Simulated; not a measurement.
Geometry optimisation: input, command and trajectory.

```yaml
crystal:
  lattice:
    - [4.6196584683, 0.0, 0.0]
    - [-2.3098292341, 4.0007415903, 0.0]
    - [0.0, 0.0, 10.2661669328]
  atoms:
    - { symbol: K, position: [0.0, 0.0, 0.0] }
    - { symbol: K, position: [0.0, 0.0, 0.5] }
    - { symbol: Hg, position: [0.3333333333, 0.6666666667, 0.75] }
    - { symbol: Hg, position: [0.6666666667, 0.3333333333, 0.25] }
    - { symbol: As, position: [0.3333333333, 0.6666666667, 0.25] }
    - { symbol: As, position: [0.6666666667, 0.3333333333, 0.75] }
basis:
  ecutwfc: 500
kpoints:
  mp_grid: { grid: [9, 9, 4] }
hamiltonian:
  xc: r2scan
scf:
  occupations: { method: gaussian, width: 0.1 }
output:
  forces: true
  stress: true
  eigenvalues: true
relax:
  adjacent_minimum: "off"
  f_tol: 0.01
  max_steps: 30
  cell: { stress_tol: 0.1, fix: [volume] }
```

```bash
dft run input.yaml --threads 1 --pin off --max-ram 2560MiB --backend cpu --events-out ev --progress --plain --runs-dir out
```

Method: DFT r2SCAN, scalar-relativistic, plane waves, PAW.

The volume is held at 1.06 times that of the relaxed cell.

Of 4 frames 3 are shown, positions in Å and forces in eV/Å; the SCF threshold varies from step to step. Steps run on the plane waves of an earlier cell, with a Pulay correction in the pressure. The basis is chosen afresh for the last frame, the zero of the energies, and at times for earlier ones too; energy and pressure step there, also at an unchanged geometry.

```xyz
6
Lattice="4.6197 0.0000 0.0000 -2.3098 4.0007 0.0000 0.0000 0.0000 10.2662" Properties=species:S:1:pos:R:3:forces:R:3 pbc="T T T" step=1 free_energy_over_end_meV_per_atom=0.77 pressure_GPa=-1.50
K     0.0000    0.0000    0.0000    0.0000    0.0000    0.0000
K     0.0000    0.0000    5.1331    0.0000    0.0000    0.0000
Hg    0.0000    2.6672    7.6996    0.0000    0.0000    0.0000
Hg    2.3098    1.3336    2.5665    0.0000    0.0000    0.0000
As    0.0000    2.6672    2.5665    0.0000    0.0000    0.0000
As    2.3098    1.3336    7.6996    0.0000    0.0000    0.0000
6
Lattice="4.6001 0.0000 0.0000 -2.3000 3.9838 0.0000 0.0000 0.0000 10.3538" Properties=species:S:1:pos:R:3:forces:R:3 pbc="T T T" step=2 free_energy_over_end_meV_per_atom=0.04 pressure_GPa=-1.29
K     0.0000    0.0000    0.0000    0.0000    0.0000    0.0000
K     0.0000    0.0000    5.1769    0.0000    0.0000    0.0000
Hg    0.0000    2.6559    7.7653    0.0000    0.0000    0.0000
Hg    2.3000    1.3279    2.5884    0.0000    0.0000    0.0000
As    0.0000    2.6559    2.5884    0.0000    0.0000    0.0000
As    2.3000    1.3279    7.7653    0.0000    0.0000    0.0000
6
Lattice="4.5949 0.0000 0.0000 -2.2974 3.9793 0.0000 0.0000 0.0000 10.3771" Properties=species:S:1:pos:R:3:forces:R:3 pbc="T T T" step=4 free_energy_over_end_meV_per_atom=0.00 pressure_GPa=-1.23
K     0.0000    0.0000    0.0000    0.0000    0.0000    0.0000
K     0.0000    0.0000    5.1886    0.0000    0.0000    0.0000
Hg    0.0000    2.6529    7.7828    0.0000    0.0000    0.0000
Hg    2.2974    1.3264    2.5943    0.0000    0.0000    0.0000
As    0.0000    2.6529    2.5943    0.0000    0.0000    0.0000
As    2.2974    1.3264    7.7828    0.0000    0.0000    0.0000
```

The run took 5 min on 1 thread of Arm Neoverse N1 (shared host), peak memory 1.1 GiB.

Spin–orbit coupling is left out, which can shift energies with elements as heavy as these.